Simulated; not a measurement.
## YTe: pressure against volume

YTe, Fm-3m, a = 6.165 Å. The structure is a COD entry; whether it is the stable form wasn't checked. The program: r2SCAN, PAW, 500 eV, Γ-centred 12×12×12 mesh on 2 atoms, Gaussian smearing 0.10 eV; no spin polarisation. Symmetry fixes shape and atoms, so the cell is only scaled; pressure is positive in compression.

```
V (Å³/atom) P (GPa)
     25.772        ?
     26.651     7.61
     27.529     4.66
     28.408     2.14
     29.287     0.00
     30.165    -1.83
     31.044    -3.38
     32.215    -5.11
```

Question: Take V0 = 29.287 Å³/atom, fit the third-order Birch–Murnaghan form to the other rows, and predict the missing pressure.

Answer: With the Eulerian strain f = ½[(V0/V)^(2/3) − 1] and y = P/[3f(1 + 2f)^(5/2)], the form is the line y = B0 + 1.5 B0 (B0′ − 4) f. Rows (f, y): 0.03245, 66.8; 0.02107, 66.5; 0.01026, 66.1; -0.00975, 65.7; -0.01905, 65.2; -0.03077, 64.9. Means f = 0.0007017, y = 65.867; Σ(Δf)² = 0.003004, ΣΔfΔy = 0.09009; the slope is their ratio. y = 65.85 + 29.99 f GPa, so B0 = 65.8 GPa and B0′ = 4 + 2 × (29.99)/(3 × 65.85) = 4.30. At V = 25.772, f = 0.04449, y = 67.18 and P = 11.10 GPa. The run gave 11.08 GPa, so the fit is 0.02 GPa too high, a small miss on the scale of the series.

Wall times with 2 atoms in the input, where recorded: r2SCAN single point (7 runs), 10 to 16 s each; r2SCAN cell relaxation, 55 s. They ran on one thread of Arm Neoverse V1. The times give a sense of scale, and aren't a controlled comparison. The hosts were shared, so the times are rough. The program was a development build.
